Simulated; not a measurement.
MnAu2 (I4/mmm); total moment held at 3.61 μB.

```
Mn Au
1.0
    -1.68150    1.68150    4.29600
     1.68150   -1.68150    4.29600
     1.68150    1.68150   -4.29600
Mn Au
1 2
Direct
  0.00000 0.00000 0.00000
  0.35000 0.35000 0.00000
  0.65000 0.65000 0.00000
```

Geometry: a structure as deposited in COD (the entry's cell lengths or inner coordinates differ somewhat from later room-temperature determinations); nothing is relaxed.

Settings: PBE, 14×14×14 k mesh, Fermi–Dirac smearing of 0.05 eV. LAPW is all-electron LAPW. Site moments are integrated in spheres about the atoms. Start moments (μB): Mn1 3.61.

The self-consistent cycle went as follows.

```json
{"iteration": "1", "Harris–Foulkes energy less the last (meV)": "-2726.068", "density residual (eV)": "9.5e+00", "M (μB)": "3.6100", "∫|m| (μB)": "3.6619"}
{"iteration": "2", "Harris–Foulkes energy less the last (meV)": "-1240.124", "density residual (eV)": "9.8e-01", "M (μB)": "3.6100", "∫|m| (μB)": "3.7817"}
{"iteration": "3", "Harris–Foulkes energy less the last (meV)": "-91.879", "density residual (eV)": "5.2e-01", "M (μB)": "3.6100", "∫|m| (μB)": "3.8892"}
{"iteration": "4", "Harris–Foulkes energy less the last (meV)": "-33.011", "density residual (eV)": "3.5e-01", "M (μB)": "3.6100", "∫|m| (μB)": "3.9344"}
{"iteration": "5", "Harris–Foulkes energy less the last (meV)": "-0.611", "density residual (eV)": "2.8e-02", "M (μB)": "3.6100", "∫|m| (μB)": "4.0250"}
{"iteration": "6", "Harris–Foulkes energy less the last (meV)": "-3.488", "density residual (eV)": "1.1e-03", "M (μB)": "3.6100", "∫|m| (μB)": "4.0823"}
{"iteration": "7", "Harris–Foulkes energy less the last (meV)": "-0.092", "density residual (eV)": "3.3e-04", "M (μB)": "3.6100", "∫|m| (μB)": "4.0807"}
{"iteration": "8", "Harris–Foulkes energy less the last (meV)": "0.045", "density residual (eV)": "7.5e-05", "M (μB)": "3.6100", "∫|m| (μB)": "4.0823"}
{"iteration": "9", "Harris–Foulkes energy less the last (meV)": "0.004", "density residual (eV)": "8.3e-06", "M (μB)": "3.6100", "∫|m| (μB)": "4.0830"}
{"iteration": "10", "Harris–Foulkes energy less the last (meV)": "-0.002", "density residual (eV)": "1.1e-05", "M (μB)": "3.6100", "∫|m| (μB)": "4.0842"}
{"iteration": "11", "Harris–Foulkes energy less the last (meV)": "0.000", "density residual (eV)": "1.2e-07", "M (μB)": "3.6100", "∫|m| (μB)": "4.0841"}
{"iteration": "12", "Harris–Foulkes energy less the last (meV)": "0.000", "density residual (eV)": "1.8e-07", "M (μB)": "3.6100", "∫|m| (μB)": "4.0842"}
{"iteration": "13", "Harris–Foulkes energy less the last (meV)": "0.000", "density residual (eV)": "5.2e-09", "M (μB)": "3.6100", "∫|m| (μB)": "4.0842"}
```

Site moments (μB): Mn1 3.66, Au2 0.01, Au3 0.01. Cell moment 3.61 μB.

The runs typed with the search for lower states off end where their start leads. Spin–orbit coupling is left out although heavy atoms are present. These are results for the start and cell typed. The real compound can order otherwise, in a larger cell, or not at all, since semilocal functionals at zero temperature often overstate magnetism.

Run time: the run behind this (3 atoms in its input) needed 4.9 min of wall time on 2 threads of Arm Neoverse V1, with a peak memory of 2.8 GiB. Launch command: `dft run input.yaml --threads 2 --pin off --max-ram 6144MiB --backend cpu --events-out ev --progress --plain --runs-dir out`. The host was shared, so the time is rough. The program was a development build.
